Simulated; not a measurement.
# How much do the gradients of CuS depend on the method?

Cell: a structure deposited in the COD whose atoms were relaxed with PBE, the cell held.

Space group Cmcm (No. 63); a = 3.7630, b = 6.5680, c = 16.2250 Å.

| site | Wyckoff | site symmetry | x | y | z |
| --- | --- | --- | --- | --- | --- |
| Cu1 | 4c | m2m | 0.5000 | 0.8936 | 0.2500 |
| Cu3 | 8f | m.. | 0.5000 | 0.8430 | 0.6082 |
| S7 | 4c | m2m | 0.5000 | 0.7755 | 0.7500 |
| S9 | 8f | m.. | 0.5000 | 0.5081 | 0.5650 |

One atom of each set is listed; the run and its k-mesh use a cell of 12 atoms with edges of 3.78, 3.78, 16.23 Å.

First run. Computed with an electronic-structure code: DFT, PBE, plane waves and PAW, scalar-relativistic, collinear spin, 420 eV cutoff, Γ-centred 14×14×3 k-points, Fermi–Dirac smearing 0.05 eV. Start moments as typed (μB): 1 on each Cu, none on the rest.

```json
{"site": "Cu1", "V_zz (10²¹ V/m²)": "4.24", "η": "0.21"}
{"site": "Cu3", "V_zz (10²¹ V/m²)": "0.77", "η": "0.43"}
{"site": "S7", "V_zz (10²¹ V/m²)": "-0.94", "η": "0.64"}
{"site": "S9", "V_zz (10²¹ V/m²)": "19.30", "η": "0.05"}
```

Second run. The same atoms and settings, except that the functional is r2SCAN and the cutoff is 500 eV.

(1) Given the first result, estimate the second.

Answers

(1) 

```json
{"site": "Cu1", "V_zz": "5.40", "η": "0.13", "change of V_zz": "+1.16"}
{"site": "Cu3", "V_zz": "0.92", "η": "0.41", "change of V_zz": "+0.15"}
{"site": "S7", "V_zz": "-0.70", "η": "0.17", "change of V_zz": "+0.24"}
{"site": "S9", "V_zz": "19.98", "η": "0.05", "change of V_zz": "+0.68"}
```

The largest change of V_zz is on Cu1, from 4.24 to 5.40. In per cent, |V_zz| changes by +28 on Cu, +4 on S (all sites that start above 2). Where |V_zz| stays above 0.1, η moves most on S7, from 0.64 to 0.17.

With no gap above 0.1 eV, as in a metal, the gradients can converge slowly in k. The start moments die out, and the run ends without spin.
For the second run: The program didn't check the stability of this electronic state in full, so a lower one may lie near.

Timing: of two timed runs behind this (inputs of 12 atoms), the shorter took 3.3 min of wall time and the longer 5.5 min, on 4 threads of Intel Xeon Platinum 8375C (Ice Lake). Launch command: `dft run input.yaml --threads 4 --pin off --max-ram 10240MiB --backend cpu --events-out ev --progress --plain --runs-dir out`. The hosts were shared, so the times are rough. The program was a development build.
